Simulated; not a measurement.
Input and command of a plane-wave DFT calculation:

```yaml
crystal:
  lattice:
    - [3.1263423262, 0.0, 0.0]
    - [-1.5631711631, 2.7074918754, 0.0]
    - [0.0, 0.0, 5.0736538403]
  atoms:
    - { symbol: Zr, position: [0.0, 0.0, 0.0] }
    - { symbol: O, position: [0.6666666667, 0.3333333333, 0.7531560945] }
    - { symbol: O, position: [0.3333333333, 0.6666666667, 0.2468439055] }
basis:
  ecutwfc: 420
kpoints:
  mp_grid: { grid: [6, 6, 4] }
hamiltonian:
  xc: pbesol
scf:
  occupations: { method: gaussian, width: 0.1 }
output:
  forces: true
  stress: true
  eigenvalues: true
```

```bash
dft run input.yaml --threads 1 --pin off --max-ram 2560MiB --backend cpu --events-out ev --progress --plain --runs-dir out
```

Processor: Intel(R) Xeon(R) 6975P-C (Granite Rapids), 1 thread, on a host shared with other jobs.

Q: How long does it run, and how much memory does it take?

A: About 0.77 s on 1 thread of Intel(R) Xeon(R) 6975P-C (Granite Rapids) (shared host), peak memory 0.36 GiB. It solves 16 bands at 24 k points (the mesh reduced by the symmetry that the task leaves, which can be less than the crystal's) with about 833 plane waves, in 7 SCF iterations.
